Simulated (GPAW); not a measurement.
The system is Zr.

```
Zr
1.0
    -1.81000    1.81000    1.81000
     1.81000   -1.81000    1.81000
     1.81000    1.81000   -1.81000
Zr
1
Direct
  0.00000 0.00000 0.00000
```

This isn't the form of Zr at room conditions, which is hcp.

Base run:

```yaml
Program: GPAW 26.7.0
Functional: PBE
Potentials_or_basis: GPAW PAW data sets (gpaw-data 1.2.1)
Cutoff: 600 eV
Basis: pw
k_mesh: 10 × 10 × 10
Occupations: fermi-dirac, width 0.05 eV
Spin: no spin polarisation
Hubbard_terms: Zr d U = 4 eV
```

Its results: band gap on the k mesh none (metal or under the smearing width); pressure 8.1 GPa.

Problem. After a change of settings the same cell gave: band gap on the k mesh none (metal or under the smearing width); pressure 1.8 GPa. Which change was it?
A. hubbard terms from Zr d U = 4 eV to none
B. hubbard terms from Zr d U = 4 eV to Zr d U = 2 eV
C. hubbard terms from Zr d U = 4 eV to Zr d U = 5 eV

Solution. B.

Caveats: U without spin polarisation on a metal has little footing; the U is typed as a test and isn't derived for this compound.

Wall times: PBE single point, 22 s; PBE+U single point (7 runs), 20 to 25 s each. They ran on one thread of Intel Xeon Platinum 8259CL (Skylake/Cascade Lake). The times give a sense of scale, and aren't a controlled comparison. The hosts were shared with other jobs, which can slow a run.
